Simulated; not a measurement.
## GaN: the effect of functional

The system is GaN.

```
Ga N
1.0
     0.00000    2.12090    2.12090
     2.12090    0.00000    2.12090
     2.12090    2.12090    0.00000
Ga N
1 1
Direct
  0.00000 0.00000 0.00000
  0.50000 0.50000 0.50000
```

Measurements of this composition are mostly on another form, of space group No. 186.

The cell isn't the ideal one: volume scaled by 0.98.

Alike in all runs:

| Item | Value |
| --- | --- |
| Program | unnamed code |
| Task | single point |
| Potentials or basis | all-electron LAPW, scalar-relativistic |
| Basis error allowed | 0.001 eV/atom |
| k mesh | 11 × 11 × 11 |
| Occupations | fermi-dirac, width 0.05 eV |
| Spin | no spin polarisation |

```csv
functional,cutoff,gap on the mesh (eV),pressure (GPa)
LDA,353 eV (chosen from the basis error),0.46,-9.6
PBEsol,352 eV (chosen from the basis error),0.60,-3.5
r2SCAN,352 eV (chosen from the basis error),?,?
```

Task: What does the run with functional r2SCAN give?

Result: gap on the mesh 1.20 eV; pressure -3.9 GPa.

Caveats: an odd mesh through Γ misses points on the zone boundary, where band edges often lie.

Wall time of the runs with 2 atoms in the input: LDA single point, 10 s; PBEsol single point, 10 s; r2SCAN single point, 13 s. They ran on one thread of Arm Neoverse V1. The times give a sense of scale, and aren't a controlled comparison. The hosts were shared, so the times are rough. The program was a development build.
